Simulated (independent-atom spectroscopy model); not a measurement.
Simulated without chemical shifts from Dirac-Slater cross sections, dipole angular factors and TPP-2M paths; analyser transmission is flat. The TPP-2M gap parameter is set to 0, which shortens the paths if the solid is an insulator. At this photon energy non-dipole terms are ignored and TPP-2M is extrapolated. Listed are full shells bound by more than 14 eV, with kinetic energy above 150 eV and area above 1 % of the strongest (a doublet is listed only if both partners pass the cuts on binding and kinetic energy, and then whole if its stronger partner passes 1 %); Auger lines and the 2s levels of N, O and F are left out, and shallow levels are bands in real solids. Conditions: photon energy 2984.3 eV, 45° between source and analyser; density 5.702 g/cm³.

Problem. Every element of the compound shows at least one peak. Which elements are present, and in what ratio?

```
binding energy (eV)  relative intensity
               14.8                 3.5
               17.0                 1.9
               30.3                 2.0
               58.9                 7.2
               59.9                 3.8
               89.9                19.6
               92.6                13.8
              101.0                 6.6
              178.6                23.6
              192.0                12.5
              253.5                10.5
              532.0                23.5
              778.1                49.3
              780.5               100.0
              793.2                25.9
              795.7                69.9
              925.1                33.7
             1063.0                85.6
             1137.0                43.2
             1293.0                29.1
```

In this model the signal per atom, relative to the largest, is 1.00 for the peak at 780.5, 0.493 for the peak at 778.1, 0.117 for the peak at 532.0.

Solution. BaCoO₂. Assignments: 14.8 Ba 5p3/2, 17.0 Ba 5p1/2, 30.3 Ba 5s, 58.9 Co 3p3/2, 59.9 Co 3p1/2, 89.9 Ba 4d5/2, 92.6 Ba 4d3/2, 101.0 Co 3s, 178.6 Ba 4p3/2, 192.0 Ba 4p1/2, 253.5 Ba 4s, 532.0 O 1s, 778.1 Co 2p3/2, 780.5 Ba 3d5/2, 793.2 Co 2p1/2, 795.7 Ba 3d3/2, 925.1 Co 2s, 1063.0 Ba 3p3/2, 1137.0 Ba 3p1/2, 1293.0 Ba 3s. Intensity over signal per atom gives Ba 100.0/1.00 ≈ 100, Co 49.3/0.493 ≈ 100, O 23.5/0.117 ≈ 200, in the ratio 1 : 1 : 2.
